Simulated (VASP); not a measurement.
# YN: single point with PBE

YN:

```
Y N
1.0
     0.00000    2.64799    2.64799
     2.64799    0.00000    2.64799
     2.64799    2.64799    0.00000
Y N
1 1
Direct
  0.00000 0.00000 0.00000
  0.25000 0.25000 0.25000
```

The cell comes from a database or a generator and needn't be the stable form of this composition.

- Program: VASP 6.6.1
- Task: single point
- Functional: PBE
- Potentials or basis: VASP PAW PBE potentials, release 64 (Y_sv_GW, N_GW)
- Cutoff: 500 eV
- k mesh: 5 × 5 × 5
- Occupations: gaussian, width 0.02 eV
- Spin: no spin polarisation

```
Pressure               : -1.6 GPa
Band gap on the k mesh : 2.24 eV, indirect (least direct gap 2.48 eV)
```

Levels at points of the mesh, in eV from the valence-band top:
```tsv
k point	band 4	band 5	band 6	band 7	band 8	band 9	band 10	band 11	band 12
(0.00, 0.00, 0.00)	-20.02	-11.60	-1.30	-1.30	-1.30	2.24	5.61	5.61	8.69
```

Run time: 7.4 s on 1 thread of Intel(R) Xeon(R) Platinum 8375C CPU @ 2.90GHz (Ice Lake) (shared host), peak memory 0.15 GiB.

Caveat: the cutoff is under 1.25 times the usual one of these potentials, so pressure, stress and relaxed cells hold a basis-set (Pulay) error; an odd mesh through Γ misses points on the zone boundary, where band edges often lie.
